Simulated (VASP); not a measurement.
# PtS (P4_2/mmc) in VASP: settings compared, part 2 of 2

VASP 6.6.1.

**3. Band structure, TB-mBJ**

Input file POSCAR:

```
PtS
1.0
    3.4944617300      0.0000000000      0.0000000000
    0.0000000000      3.4944617300      0.0000000000
    0.0000000000      0.0000000000      6.1162938900
Pt S
2 2
Direct
    0.0000000000      0.5000000000      0.0000000000
    0.5000000000      0.0000000000      0.5000000000
    0.0000000000      0.0000000000      0.2500000000
    0.0000000000      0.0000000000      0.7500000000
```

Input file INCAR.step1:

```
ALGO = Normal
EDIFF = 1E-5
ENCUT = 520
GGA = PE
ISIF = 2
ISMEAR = 0
LASPH = T
LCHARG = F
LMAXMIX = 4
LREAL = F
LWAVE = T
NELM = 60
PREC = Accurate
SIGMA = 0.02
```

Input file INCAR.step2:

```
ALGO = Normal
EDIFF = 1E-6
ENCUT = 520
ISIF = 2
ISMEAR = 0
ISTART = 1
LASPH = T
LCHARG = F
LMAXMIX = 4
LREAL = F
LWAVE = F
METAGGA = MBJ
NELM = 60
PREC = Accurate
SIGMA = 0.02
```

Input file KPOINTS:

```
k-points
0
Gamma
  8 8 6
```

Input file KPOINTS_OPT:

```
path GXMGZRAZ,XR,MA
15
line-mode
reciprocal
 0.0000000000  0.0000000000  0.0000000000  G
 0.0000000000  0.5000000000  0.0000000000  X

 0.0000000000  0.5000000000  0.0000000000  X
 0.5000000000  0.5000000000  0.0000000000  M

 0.5000000000  0.5000000000  0.0000000000  M
 0.0000000000  0.0000000000  0.0000000000  G

 0.0000000000  0.0000000000  0.0000000000  G
 0.0000000000  0.0000000000  0.5000000000  Z

 0.0000000000  0.0000000000  0.5000000000  Z
 0.0000000000  0.5000000000  0.5000000000  R

 0.0000000000  0.5000000000  0.5000000000  R
 0.5000000000  0.5000000000  0.5000000000  A

 0.5000000000  0.5000000000  0.5000000000  A
 0.0000000000  0.0000000000  0.5000000000  Z

 0.0000000000  0.5000000000  0.0000000000  X
 0.0000000000  0.5000000000  0.5000000000  R

 0.5000000000  0.5000000000  0.0000000000  M
 0.5000000000  0.5000000000  0.5000000000  A
```

Potentials or basis: VASP PAW PBE potentials, release 64 (Pt, S).

The run is started by

```bash
$ cat potpaw_PBE.64/Pt/POTCAR potpaw_PBE.64/S/POTCAR > POTCAR
$ cp INCAR.step1 INCAR
$ mpirun -np 1 vasp_std > vasp.out
$ cp INCAR.step2 INCAR
$ mpirun -np 1 vasp_std > vasp.out
```

OUTCAR:

```text
EDIFF = 1E-6
   ENCUT = 520
   ISIF = 2
   ISMEAR = 0
   ISTART = 1
   LASPH = T
   LREAL = F
   METAGGA = MBJ
   NELM = 60
   PREC = Accurate

 ion  position               nearest neighbor table
   1  0.000  0.500  0.000-   3 2.32   4 2.32   3 2.32   4 2.32
   2  0.500  0.000  0.500-   3 2.32   4 2.32   3 2.32   4 2.32
   3  0.000  0.000  0.250-   1 2.32   2 2.32   1 2.32   2 2.32
   4  0.000  0.000  0.750-   1 2.32   2 2.32   1 2.32   2 2.32

  LATTYP: Found a simple tetragonal cell.
 ALAT       =     3.4944617300
 C/A-ratio  =     1.7502821214

  Lattice vectors:

 A1 = (   3.4944617300,   0.0000000000,   0.0000000000)
 A2 = (   0.0000000000,   3.4944617300,   0.0000000000)
 A3 = (   0.0000000000,   0.0000000000,   6.1162938900)

Analysis of symmetry for initial positions (statically):
=====================================================================
 Subroutine PRICEL returns:
 Original cell was already a primitive cell.

 Routine SETGRP: Setting up the symmetry group for a
 simple tetragonal supercell.

 Subroutine GETGRP returns: Found 16 space group operations
 (whereof  8 operations were pure point group operations)
 out of a pool of 16 trial point group operations.

The static configuration has the point symmetry D_2h.
 The point group associated with its full space group is D_4h.

Analysis of symmetry for dynamics (positions and initial velocities):
=====================================================================
 Subroutine PRICEL returns:
 Original cell was already a primitive cell.

 Routine SETGRP: Setting up the symmetry group for a
 simple tetragonal supercell.

 Subroutine GETGRP returns: Found 16 space group operations
[... 117 lines left out ...]
   TEBEG  =    0.0;   TEEND  =   0.0 temperature during run
   PSTRESS=    0.0 pullay stress
   NELECT =      32.0000    total number of electrons
   NUPDOWN=      -1.0000    fix difference up-down
   EMIN   =  10.00;   EMAX   =-10.00  energy-range for DOS
   EFERMI =   0.00;   METHOD = LEGACY
   ISMEAR =     0;   SIGMA  =   0.02  broadening in eV -4-tet -1-fermi 0-gaus
   EFERMI_NEDOS =   21; number of points for ismear=-14 and -15
   IALGO  =     38    algorithm
   IMIX   =      4    mixing-type and parameters
     AMIX     =   0.40;   BMIX     =  1.00
     AMIX_MAG =   1.60;   BMIX_MAG =  1.00
  volume/ion in A,a.u.               =      18.67       126.00
  Fermi-wavevector in a.u.,A,eV,Ry     =   1.234171  2.332244 20.724081  1.523177
  Thomas-Fermi vector in A             =   2.368871
   LORBIT       =      0    0 simple, 1 ext, 2 COOP (PROOUT), +10 PAW based schemes
   METAGGA = MBJ    functional components
   LHFCALC =     F    Hartree Fock is set to
   AEXX    =    0.0000 exact exchange contribution
   IVDW    =     0    specifies the selected vdW correction
   LEPSILON=     F    determine dielectric tensor
   LRPA    =     F    only Hartree local field effects (RPA)
 non-spin polarized calculation
 Gauss-broadening in eV      SIGMA  =   0.02
  energy-cutoff  :      520.00
  volume of cell :       74.69
 maximum number of plane-waves:      2035
 NGX is ok and might be reduce to    28
   NGX = 13   NGY = 13   NGZ = 23

 number of electron      32.0000005 magnetization

 Free energy of the ion-electron system (eV)
  ---------------------------------------------------
  ext. energy  EPLUGINS =         0.00000000
  ---------------------------------------------------
  free energy    TOTEN  =      2021.12521755 eV

  energy without entropy =     2021.12521755  energy(sigma->0) =     2021.12521755

 E-fermi :   7.2883     XC(G=0):  -9.3769

 val. band max:        7.1750038125   @ k =   0.5000   0.5000   0.0000
 cond. band min:       7.9599699736   @ k =   0.5000   0.5000   0.0000
 fundamental gap:      0.7849661611
 Fermi energy:         7.2883345538

 k-point     1 :       0.0000    0.0000    0.0000
  band No.  band energies     occupation
      1      -8.4933      2.00000
      2      -6.4446      2.00000
      3      -1.6430      2.00000
      4       0.8025      2.00000
      5       0.8025      2.00000
      6       3.0604      2.00000
[... 541 lines left out ...]
     19      10.1786      0.00000
     20      13.8566      0.00000

 [... further k-points ...]
[... 5 lines left out ...]
  --------------------------------------------------------------------------------------
  -------------------------------------------------------------------------------------
  Total       23.2673177     23.2673177     23.1109361     -0.0000000      0.0000000      0.0000000
  in kB      499.1234567    499.1234567    495.7688043     -0.0000000      0.0000000      0.0000000
  external PRESSURE =     498.0052393 kB  Pullay stress =       0.0000000 kB

 VOLUME and BASIS-vectors are now :
 -----------------------------------------------------------------------------
  energy-cutoff  :      520.00
  volume of cell :       74.69
      direct lattice vectors                 reciprocal lattice vectors
     3.494461730  0.000000000  0.000000000     0.286167106  0.000000000  0.000000000
     0.000000000  3.494461730  0.000000000     0.000000000  0.286167106  0.000000000
     0.000000000  0.000000000  6.116293890     0.000000000  0.000000000  0.163497703

 POSITION                                       TOTAL-FORCE (eV/Angst)
 -----------------------------------------------------------------------------------
      0.00000      1.74723      0.00000         0.000000      0.000000      0.000000
      1.74723      0.00000      3.05815         0.000000      0.000000      0.000000
      0.00000      0.00000      1.52907        -0.000000      0.000000     -0.000000
      0.00000      0.00000      4.58722         0.000000     -0.000000     -0.000000
 -----------------------------------------------------------------------------------
    total drift:                                0.000000      0.000000      0.000000

  FREE ENERGIE OF THE ION-ELECTRON SYSTEM (eV)
  ---------------------------------------------------
  free  energy   TOTEN  =      2021.1252175511 eV

  energy  without entropy=     2021.1252175511  energy(sigma->0) =     2021.12521755
```

OUTCAR.step1:

```text
EDIFF = 1E-5
   ENCUT = 520
   GGA = PE
   ISIF = 2
[... 786 lines left out ...]
      0.00000      1.74723      0.00000         0.000000     -0.000000      0.000000
      1.74723      0.00000      3.05815         0.000000     -0.000000      0.000000
      0.00000      0.00000      1.52907         0.000000      0.000000      0.000000
      0.00000      0.00000      4.58722        -0.000000      0.000000     -0.000000
 -----------------------------------------------------------------------------------
    total drift:                                0.000000      0.000000      0.000000

  FREE ENERGIE OF THE ION-ELECTRON SYSTEM (eV)
  ---------------------------------------------------
  free  energy   TOTEN  =       -22.1461326643 eV

  energy  without entropy=      -22.1461326643  energy(sigma->0) =      -22.14613266
```

Wall time 3.2 min (1 thread of Intel Xeon 6975P-C (Granite Rapids), shared host); peak memory 0.28 GiB.

Results:

| Property | Result |
| --- | --- |
| Band gap on the k mesh | 0.79 eV, direct |
| Band gap along the path | 0.79 eV, direct |

Levels at the corners of the path, in eV from the valence-band top:
| point | band 14 | band 15 | band 16 | band 17 | band 18 | band 19 |
| --- | --- | --- | --- | --- | --- | --- |
| Γ | -1.76 | -1.75 | -1.74 | 3.58 | 3.58 | 4.16 |
| X | -1.02 | -0.56 | -0.41 | 2.07 | 2.85 | 3.04 |
| X | -1.02 | -0.56 | -0.41 | 2.07 | 2.85 | 3.04 |
| M | -1.84 | 0.00 | 0.00 | 0.79 | 2.13 | 4.51 |
| M | -1.84 | 0.00 | 0.00 | 0.79 | 2.13 | 4.51 |
| Γ | -1.76 | -1.75 | -1.74 | 3.58 | 3.58 | 4.16 |
| Γ | -1.76 | -1.75 | -1.74 | 3.58 | 3.58 | 4.16 |
| Z | -1.91 | -0.50 | -0.50 | 1.81 | 1.81 | 6.19 |
| Z | -1.91 | -0.50 | -0.50 | 1.81 | 1.81 | 6.19 |
| R | -1.82 | -1.68 | -0.49 | 2.38 | 3.61 | 4.40 |
| R | -1.82 | -1.68 | -0.49 | 2.38 | 3.61 | 4.40 |
| A | -1.21 | -0.20 | -0.20 | 2.01 | 2.01 | 4.08 |
| A | -1.21 | -0.20 | -0.20 | 2.01 | 2.01 | 4.08 |
| Z | -1.91 | -0.50 | -0.50 | 1.81 | 1.81 | 6.19 |
| X | -1.02 | -0.56 | -0.41 | 2.07 | 2.85 | 3.04 |
| R | -1.82 | -1.68 | -0.49 | 2.38 | 3.61 | 4.40 |
| M | -1.84 | 0.00 | 0.00 | 0.79 | 2.13 | 4.51 |
| A | -1.21 | -0.20 | -0.20 | 2.01 | 2.01 | 4.08 |

Caveat: the PAW data sets were made with another functional, which shifts forces and pressure a little; spin-orbit coupling is left out, which moves the levels of the heavy elements.
